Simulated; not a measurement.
Cu2O: how the free axis answers a strain

Cu2O, Pn-3m, a = 4.222 Å. The program: PBEsol, PAW, 420 eV, Γ-centred 8×8×8 mesh on 6 atoms, Gaussian smearing 0.02 eV; no spin polarisation. Series: biaxial strain in the a-b plane, c and atoms relaxed; x is the strain in per cent. y is the change of c in per cent of 4.222 Å.

```tsv
x (%)	y (%)
-3.0	?
-2.0	3.51
-1.0	1.75
0.0	0.00
1.0	-1.75
2.0	-3.51
3.0	-5.27
```

**Question.** Fit y = c1 x + c2 x² to the other rows, say what c1 measures, and predict the missing y.

**Answer.** Least squares on the rows shown. y = −1.755 x − 0.0004945 x². With no stress along c, c1 = −2C12/C11 = -1.755. At −2 the volume would not change at all; a value this near to it means that the crystal resists a change of volume much more than one of shape. At x = -3.0 the fit asked for gives 5.26 %. The run gave 5.28 %, so the fit is 0.02 % too low, a small miss on the scale of the series.

Cost: 14 of the runs behind this (inputs of 6 atoms) took 10 s to 3.1 min of wall time each (median 27 s), on one thread of Arm Neoverse V1. The hosts were shared with other jobs. The program was a development build.
